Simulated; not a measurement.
NiTe2: all-electron results

```xyz
3
Lattice="3.8674 0.0000 0.0000 -1.9337 3.3493 0.0000 0.0000 0.0000 5.3618" Properties=species:S:1:pos:R:3 pbc="T T T"
Ni    0.0000    0.0000    0.0000
Te    0.0000    2.2329    1.2971
Te    1.9337    1.1164    4.0647
```

Atoms are numbered in the order listed.

The cell is the one relaxed in the Materials Project (mp-2578), not relaxed further here; entries there can be hypothetical.

Spin polarisation is left out, and whether a magnetic state lies lower isn't shown here.

Spin–orbit coupling is left out, though it moves levels of the heavy atoms by tenths of an eV or more.

Levels of theory: DFT, r2SCAN, all-electron LAPW, scalar-relativistic; DFT, r2SCAN, PAW with the program's default frozen-core files, scalar-relativistic.

For LAPW: a Γ-centred 12×12×8 k mesh, Fermi–Dirac smearing of 0.03 eV, basis error target 1 meV/atom, no spin polarisation. PAW takes a cutoff of 500 eV at this cell (files made with PBE, cores remade for this functional). The runs share mesh, smearing and spin set-up. Values come from LAPW unless marked.

* Pressure at this cell: 0.14 GPa
* Band gap: none: bands cross the Fermi level, a metal
* Stress xx, yy, zz (compression positive): -0.03, -0.03, 0.48 GPa
* Largest force: 0.0004 Ry/bohr on Te2
* Density of states at the Fermi level (0.2 eV bin): 1.37 states/eV per cell
* Löwdin charges (with 0.30 e of the cell spilling out of the atomic basis, so their sizes and signs hang on that basis): Ni1 0.52, Te2 -0.11 e
* Bader charges (from the PAW run): Ni1 +0.08, Te2 -0.04 e
* Volume per atom: 23.15 Å³

Cost: of two timed runs behind this (inputs of 3 atoms), the shorter took 82 s of wall time and the longer 2.7 min, on one thread of Arm Neoverse V1. Launch command: `dft run input.yaml --threads 1 --pin off --max-ram 4096MiB --backend cpu --events-out ev --progress --plain --runs-dir out`. The hosts were shared, so the times are rough. The program was a development build.
